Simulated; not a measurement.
How much do the gradients of CdSe depend on the method?

Cell: a structure deposited in the COD, ions relaxed with PBE at fixed cell.

```cif
data_structure
_symmetry_space_group_name_H-M 'P 1'
_symmetry_Int_Tables_number 1
_cell_length_a 4.2990
_cell_length_b 4.2990
_cell_length_c 7.0100
_cell_angle_alpha 90.000
_cell_angle_beta 90.000
_cell_angle_gamma 120.000
_cell_volume 112.20
loop_
_atom_site_label
_atom_site_type_symbol
_atom_site_fract_x
_atom_site_fract_y
_atom_site_fract_z
_atom_site_occupancy
Cd1 Cd 0.33333 0.66667 0.00048 1
Cd2 Cd 0.66667 0.33333 0.50048 1
Se3 Se 0.33333 0.66667 0.37631 1
Se4 Se 0.66667 0.33333 0.87631 1
```

Sites (sets of like atoms) are named by element and the number of their first atom in this list.

First run. Level of theory: DFT, PBE, plane waves and PAW, scalar-relativistic, 420 eV cutoff, Γ-centred 12×12×6 k-points, Fermi–Dirac smearing 0.02 eV.

```tsv
site	atom	V_zz (10²¹ V/m²)	η
Cd	1	0.17	0.00
Se	3	0.15	0.00
```

Second run. The same atoms and settings, except that the functional is r2SCAN and the cutoff is 500 eV.

(1) Given the first result, estimate the second.

Results:

(1) 

| site | atom | V_zz | η | change of V_zz |
| --- | --- | --- | --- | --- |
| Cd | 1 | 0.21 | 0.00 | +0.04 |
| Se | 3 | 0.17 | 0.00 | +0.02 |

The largest change of V_zz is on Cd, from 0.17 to 0.21.

Without spin–orbit coupling (the program notes it for Cd) the gradients can shift by some per cent, and by up to a factor of two, as the program warns.

Time and hardware: of two timed runs behind this (inputs of 4 atoms), the shorter took 38 s of wall time and the longer 59 s, on one thread of Intel Xeon Platinum 8375C (Ice Lake). Launch command: `dft run input.yaml --threads 1 --pin off --max-ram 3072MiB --backend cpu --events-out ev --progress --plain --runs-dir out`. The hosts were shared, so the times are rough. The program was a development build.
